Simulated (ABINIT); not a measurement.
# NbRu (C2/m) in ABINIT: settings compared, part 2 of 2

ABINIT 10.8.3 (patched build). Earlier steps stand in the parts before.

**3. Single point, AM05**

run.abi reads:

```
# Pseudopotentials
pp_dirpath "./"
pseudos "Ru.GGA_PBE-JTH.xml, Nb.GGA_PBE-JTH.xml"

# Structure
acell 2.8467715676 2.8467715676 4.2371117851 Angstrom
rprim
     0.8180962879    -0.5750812670     0.0000000000
     0.8180962879     0.5750812670     0.0000000000
    -0.0034189726     0.0000000000     0.9999941553
ntypat 2
znucl 44 41
natom 2
typat 1 2
xred
     0.5000000000     0.5000000000     0.5000000000
     0.0000000000     0.0000000000     0.0000000000
chkprim 0
chksymtnons 0
tolsym 1.0e-6

# Plane-wave basis
ecut 19.0
pawecutdg 38.0
pawxcdev 0

# k points
kptopt 1
ngkpt 10 10 6
nshiftk 1
shiftk 0.0 0.0 0.0

# Exchange and correlation
ixc -120135

# Bands and occupations
nband 19
occopt 3
tsmear 0.05 eV

# SCF cycle
nstep 100
tolvrs 1.0e-9

# Output
iomode 3
prtwf 0
prtden 0
prteig 0
prtebands 0
```

Potentials or basis: JTH PAW PBE v2.0.

Launch:

```
> abinit run.abi > log 2>&1
```

It converged, with:

* Free energy: -4167.7868 eV
* Pressure: -11.2 GPa
* Band gap on the k mesh: none (metal or under the smearing width)
* Valence electrons inside the program's atomic spheres: Ru 13.67; Nb 10.15

Stress tensor (GPa, compression positive):
```
-11.46   0.00   0.22
  0.00 -10.85   0.00
  0.22   0.00 -11.32
```

Levels at points of the mesh, in eV from the Fermi level:
| k point | band 12 | band 13 | band 14 | band 15 | band 16 | band 17 | band 18 | band 19 |
| --- | --- | --- | --- | --- | --- | --- | --- | --- |
| (0.00, 0.00, 0.00) | -2.47 | -1.59 | -0.59 | -0.22 | 0.72 | 2.56 | 2.80 | 3.02 |
| (0.50, 0.00, 0.00) | -2.34 | -2.05 | -1.49 | -0.65 | 0.15 | 2.27 | 3.46 | 3.74 |
| (0.50, 0.50, 0.00) | -3.89 | 0.99 | 1.21 | 1.58 | 2.53 | 3.56 | 4.39 | 5.46 |
| (0.00, 0.00, 0.50) | -1.84 | -1.46 | -0.90 | -0.67 | -0.36 | -0.21 | 1.90 | 2.02 |
| (0.50, 0.00, 0.50) | -3.03 | -0.15 | 0.56 | 1.14 | 1.83 | 2.20 | 3.04 | 3.35 |
| (0.50, 0.50, 0.50) | -2.91 | -1.93 | -1.06 | -0.03 | 1.25 | 1.57 | 5.37 | 7.20 |

Caveat: the PAW data sets were made with another functional, which shifts forces and pressure a little.

**4. Single point, r2SCAN**

run.abi: that of step 3 with these lines changed.

```diff
@@ -24,3 +24,2 @@
 pawecutdg 38.0
-pawxcdev 0
 
@@ -33,3 +32,5 @@
 # Exchange and correlation
-ixc -120135
+ixc -497498
+usekden 1
+pawxcdev 0
 
@@ -42,3 +43,3 @@
 nstep 100
-tolvrs 1.0e-9
+tolvrs 1.0e-7
```

Potentials or basis: JTH PAW PBE v2.0.

Launch:

```
> abinit run.abi > log 2>&1
```

run.abo:

```text
.Version 10.8.3 of ABINIT
 Symmetries : space group C2/m (# 12); Bravais mC (1-face-center monocl.)
================================================================================
 Values of the parameters that define the memory need of the present run
     intxc =       0    ionmov =       0      iscf =      17    lmnmax =      18
     lnmax =       6     mgfft =      32  mpssoang =       3    mqgrid =    3001
     natom =       2  nloc_mem =       2    nspden =       1   nspinor =       1
    nsppol =       1      nsym =       4    n1xccc =       1    ntypat =       2
    occopt =       3   xclevel =       2
       mpw =         878          nfft =       18432          nkpt =         172
 PAW method is used; the additional fine FFT grid is defined by:
   mgfftf=        48    nfftf =     43200
================================================================================
================================================================================

--------------------------------------------------------------------------------
------------- Echo of variables that govern the present computation ------------
--------------------------------------------------------------------------------
 -outvars: echo values of preprocessed input variables --------
            acell      5.3796186058E+00  5.3796186058E+00  8.0069808387E+00 Bohr
              amu      1.01070000E+02  9.29063800E+01
          chkprim           0
      chksymtnons           0
             ecut      1.90000000E+01 Hartree
                       outvar_i_n : Printing only first  50 k-points.
              ixc     -497498
[... 225 lines left out ...]
PAW spherical_terms :  3.18674433430411E+01
internal            : -1.24043897603061E+02
'-kT*entropy'       : -6.36556528671652E-04
total_energy_dc     : -1.24044534159589E+02
total_energy_dc_eV  : -3.37542373071937E+03
...

--- !EnergyTermsWithPAWCore
iteration_state     : {dtset: 1, }
comment             : 'Components of total free energy, including PAW core contributions'
Total energy        : -8.35194353645262E+03
Total energy DC     : -8.35194351898912E+03
Total energy (eV)   : -2.27267961475037E+05
Total energy DC (eV): -2.27267960999831E+05
...

 Cartesian components of stress tensor (hartree/bohr^3)
  sigma(1 1)=  1.78268565E-04  sigma(3 2)=  0.00000000E+00
  sigma(2 2)=  1.91716013E-04  sigma(3 1)= -7.98972961E-06
  sigma(3 3)=  2.21455908E-04  sigma(2 1)=  0.00000000E+00

-Cartesian components of stress tensor (GPa)         [Pressure= -5.8003E+00 GPa]
- sigma(1 1)=  5.24484226E+00  sigma(3 2)=  0.00000000E+00
- sigma(2 2)=  5.64047985E+00  sigma(3 1)= -2.35065961E-01
- sigma(3 3)=  6.51545777E+00  sigma(2 1)=  0.00000000E+00

== END DATASET(S) ==============================================================
================================================================================

 -outvars: echo values of variables after computation  --------
            acell      5.3796186058E+00  5.3796186058E+00  8.0069808387E+00 Bohr
           etotal     -1.2404453416E+02
            fcart     -0.0000000000E+00 -0.0000000000E+00 -0.0000000000E+00
                      -0.0000000000E+00 -0.0000000000E+00 -0.0000000000E+00
            rprim      8.1809628790E-01 -5.7508126700E-01  0.0000000000E+00
                       8.1809628790E-01  5.7508126700E-01  0.0000000000E+00
                      -3.4189726000E-03  0.0000000000E+00  9.9999415530E-01
           strten      1.7826856500E-04  1.9171601348E-04  2.2145590847E-04
                       0.0000000000E+00 -7.9897296098E-06  0.0000000000E+00
           xangst      2.3216899674E+00 -2.6622251194E-17  2.1185435102E+00
                       0.0000000000E+00  0.0000000000E+00  0.0000000000E+00
             xred      5.0000000000E-01  5.0000000000E-01  5.0000000000E-01
                       0.0000000000E+00  0.0000000000E+00  0.0000000000E+00
 Calculation completed.
```

Results:

| Quantity | Value |
| --- | --- |
| Free energy | -3375.4237 eV |
| Pressure | -5.8 GPa |
| Band gap on the k mesh | none (metal or under the smearing width) |
| Valence electrons inside the program's atomic spheres | Ru 13.70; Nb 10.14 |

Stress tensor (GPa, compression positive):
```
-5.24  0.00  0.24
 0.00 -5.64  0.00
 0.24  0.00 -6.52
```

Caveat: totals of a meta-GGA on PAW files have another zero than those of a GGA; the PAW data sets were made with another functional, which shifts forces and pressure a little.

**5. Single point, SCAN**

run.abi: that of step 4 with these lines changed.

```diff
@@ -32,3 +32,3 @@
 # Exchange and correlation
-ixc -497498
+ixc -263267
 usekden 1
```

Launch:

```
> abinit run.abi > log 2>&1
```

The run converged. Its results:

| Item | Value |
| --- | --- |
| Free energy | -3402.6482 eV |
| Pressure | -8.4 GPa |
| Band gap on the k mesh | none (metal or under the smearing width) |
| Valence electrons inside the program's atomic spheres | Ru 13.67; Nb 10.12 |

Stress tensor (GPa, compression positive):
```
-7.52  0.00  0.24
 0.00 -8.30  0.00
 0.24  0.00 -9.28
```

Levels at points of the mesh, in eV from the Fermi level:
```csv
k point,band 11,band 12,band 13,band 14,band 15,band 16,band 17,band 18,band 19
"(0.00, 0.00, 0.00)",-3.71,-2.69,-1.68,-0.61,-0.21,0.78,2.47,3.12,3.39
"(0.50, 0.00, 0.00)",-3.25,-2.56,-2.15,-1.57,-0.73,0.18,2.50,3.74,3.92
"(0.50, 0.50, 0.00)",-5.28,-4.20,0.84,1.28,1.76,2.79,3.79,4.55,5.66
"(0.00, 0.00, 0.50)",-3.12,-2.06,-1.54,-1.08,-0.71,-0.37,-0.13,1.98,2.24
"(0.50, 0.00, 0.50)",-3.64,-3.22,-0.09,0.59,0.98,1.74,2.40,3.38,3.62
"(0.50, 0.50, 0.50)",-3.67,-3.00,-2.19,-1.19,-0.07,1.33,1.79,5.57,7.49
```

Caveat: totals of a meta-GGA on PAW files have another zero than those of a GGA; the PAW data sets were made with another functional, which shifts forces and pressure a little.

**6. For comparison**

An earlier run on the cell as given: functional PBEsol; potentials or basis JTH PAW PBE v2.0; cutoff 435 eV; k mesh 10 × 10 × 6; occupations fermi-dirac, width 0.05 eV; no spin polarisation.

- Pressure: -10.3 GPa
- Band gap on the k mesh: none (metal or under the smearing width)
- Valence electrons inside the program's atomic spheres: Ru 13.67; Nb 10.15

**7. Summary**

```tsv
level	cutoff (eV)	fine-grid cutoff	gap on the mesh (eV)	pressure (GPa)
BLYP	517	1034.03 eV	none	6.7
AM05	517	1034.03 eV	none	-11.2
r2SCAN	517	1034.03 eV	none	-5.8
SCAN	517	1034.03 eV	none	-8.4
PBEsol	435	870.764 eV	none	-10.3
```

Alike in all rows: task single point; potentials or basis JTH PAW PBE v2.0; no spin polarisation; cell as given; k mesh 10 × 10 × 6; smearing fermi-dirac 0.05 eV.

Every run on the cell as given and a fine mesh finds a metal. The pressure there spans -11.2 GPa (AM05) to 6.7 GPa (BLYP); a positive pressure means that this level wants a larger cell, a negative one a smaller.

Caveats: the PAW data sets were made with another functional, which shifts forces and pressure a little; totals of a meta-GGA on PAW files have another zero than those of a GGA (some runs).

Total energies depend on the potentials used, so only differences within one code and one set of settings carry meaning.
